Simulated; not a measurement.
**AlAgS2 (P3m1), frozen normal mode**

The calculation used DFT PBE, scalar-relativistic, plane waves, PAW. Cutoff 420 eV, Γ-centred 9×9×2 k-points, Gaussian smearing of 0.05 eV. No spin polarisation. Energies are free energies at this smearing, counted from the undisturbed cell; pressure is positive in compression.

The starting cell (relaxed at this level; it needn't be the usual structure):

```
Al Ag S
1.0
     3.54201    0.00000    0.00000
    -1.77100    3.06747    0.00000
     0.00000    0.00000   13.75909
Al Ag S
2 2 4
Cartesian
  1.7710 3.0675 0.0572
  1.7710 3.0675 6.9367
  0.0000 2.0450 3.7378
  0.0000 2.0450 10.6174
  0.0000 2.0450 1.3023
  0.0000 2.0450 8.1818
  1.7710 1.0225 5.5317
  1.7710 1.0225 12.4112
```

A zone-centre mode of this cell is frozen in: each atom moves by x times its row below, so x is the largest displacement.
```
atom ux uy uz
 Al1  -0.081  -0.081  0.000
 Al2   0.081   0.081  0.000
 Ag3   0.707   0.707  0.000
 Ag4  -0.707  -0.707  0.000
  S5  -0.054  -0.054  0.000
  S6   0.054   0.054  0.000
  S7  -0.068  -0.068  0.000
  S8   0.068   0.068  0.000
```

| x (Å) | ΔE (meV/cell) |
| --- | --- |
| -0.4000 | 48.4 |
| -0.2000 | 5.5 |
| 0.0000 | 0.0 |
| 0.1000 | 0.9 |
| 0.2500 | 10.5 |
| 0.3000 | 18.7 |
| 0.3500 | 30.9 |

Q: Predict the gap on the mesh (eV) at each point.

A:
| x (Å) | gap on the mesh (eV) |
| --- | --- |
| -0.4000 | 1.70 |
| -0.2000 | 1.72 |
| 0.0000 | 1.73 |
| 0.1000 | 1.73 |
| 0.2500 | 1.71 |
| 0.3000 | 1.70 |
| 0.3500 | 1.70 |

Cost: 7 runs of about 4.8 core-minutes in all, on Arm Neoverse V2 (shared hosts).